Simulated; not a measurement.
**What DFT gives for YSi$_{2}$Ru$_{2}$**

```
Y Ru Si
1.0
     0.00000    4.16591    0.00000
     4.16591    0.00000    0.00000
     2.08296    2.08296   -4.78027
Y Ru Si
1 2 2
Direct
  0.00000 0.00000 0.00000
  0.75000 0.25000 0.50000
  0.25000 0.75000 0.50000
  0.37500 0.37500 0.25000
  0.62500 0.62500 0.75000
```

Single point with PBE, no spin polarisation. Cutoff 420 eV, PAW datasets, 9×9×9 Γ-centred k mesh, fermi-dirac filling (width 0.1 eV).

Problem. Which element gives electrons and which takes them?

Solution. Bader charges in e: Y +1.71, Si +0.09, Ru -0.95. In the mean Y gives up most and Ru takes most.

Problem. What does the stress say?

Solution. The pressure is -0.1 GPa (compression positive), so with the atoms held at these fractions the cell is close to zero pressure; the forces are large, so a full relaxation may end otherwise. The principal stresses -1.0, -1.0, 1.6 GPa differ, so its shape would change too.

Problem. Where is the largest force?

Solution. The largest is on Si4 (and as large on other atoms): 1.00 eV/Å, components (0.00, 0.00, -1.00). It makes 180° with the line to a nearest neighbour, Si5 at 2.39 Å, pointing away from it.

Problem. What is the formation energy?

Solution. -0.89 eV an atom against the elements' usual phases (free molecules for gases, crystals otherwise, with no correction for O₂ or N₂), so it is bound against them; other compounds may still compete. Relaxing would lower it.

Problem. What happens at the Fermi level?

Solution. It is a metal, with about 3.1 states/eV a cell as the mean within 0.25 eV of the Fermi level, mostly Ru d (54 %), Y d (23 %) and Si p (13 %).

Origin: a database entry at a rescaled volume.

The run behind this (5 atoms in its input) took 71 s (wall time) on one thread of Arm Neoverse V1. The command was `dft run input.yaml --threads 1 --pin off --max-ram 2560MiB --backend cpu --events-out ev --progress --plain --runs-dir out`. The host was shared, and the program was a development build.
